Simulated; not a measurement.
Theory: DFT PBE, scalar-relativistic, plane waves, PAW. Settings: cutoff 420 eV, Γ-centred meshes spaced at most about 0.3 Å⁻¹, and about 0.25 Å⁻¹ or finer for metals (2π included), Gaussian smearing. No spin polarisation.

Each guess is relaxed in cell and atoms at zero pressure, on a coarse mesh first where it starts far from rest and then on a converged one. The steps can't lower the symmetry of the start, but it can rise. Energies are static (0 K, no zero-point motion).

Two unrelaxed guesses for CdSe2:

A.

```
CELL_PARAMETERS angstrom
3.28392 0.00000 0.00000
0.00000 3.28392 0.00000
0.00000 0.00000 6.80770
ATOMIC_POSITIONS crystal
Cd 0.00000 0.00000 0.00000
Se 0.50000 0.50000 0.28432
Se 0.50000 0.50000 0.71568
```

B.

```
CELL_PARAMETERS angstrom
3.32395 1.91909 4.29237
-3.32395 1.91909 4.29237
0.00000 -3.83817 4.29237
ATOMIC_POSITIONS crystal
Cd 0.25104 0.25104 0.25104
Cd 0.74896 0.74896 0.74896
Se 0.81049 0.18951 0.50000
Se 0.50000 0.81049 0.18951
Se 0.18951 0.50000 0.81049
Se 0.00000 0.00000 0.00000
```

Question: Which guess leads to the lower structure, and by how much?

Answer: B ends lower, by 27 meV/atom. A: P4/mmm at 24.5 Å³/atom → P4/mmm at 25.2 Å³/atom; B: R32 at 27.4 Å³/atom → R32 at 23.7 Å³/atom. Counting Se atoms around Cd (those within 1.25 times the shortest such distance or 1.15 times the sum of covalent radii, 1.27 where that leaves under three), the end of A has Cd 8 and the end of B has Cd 6. The end of A holds Se–Se pairs (shortest 2.52 Å); in the end of B the shortest Se–Se distance is 2.85 Å, near bonding range too. End of A. Conventional cell: a = 3.721 Å, c = 5.450 Å. Cd has 8 Se at 3.01 Å and 4 Cd at 3.72 Å; Se is surrounded by 1 Se at 2.52 Å, 1 Se at 2.93 Å and 4 Cd at 3.01 Å. End of B. Conventional cell: a = 6.695 Å, c = 10.977 Å. Cd has 6 Se at 2.89–2.93 Å; around Se on a site of symmetry 2 lie 2 Se at 2.85 Å and 4 Cd at 2.89–2.93 Å; Se on a site of symmetry 32 is surrounded by 6 Se at 2.85 Å.

Ends held by symmetry can be saddle points. Neither end is the lowest form computed: that has the pyrite type, space group Pa-3 (No. 205), is reached from a Materials Project cell and lies 268 meV/atom below the better end. The k mesh leaves some 4 meV/atom of noise in the energy of each metallic cell. Some types were kept out of the candidates beforehand, so the set may lack a known form.
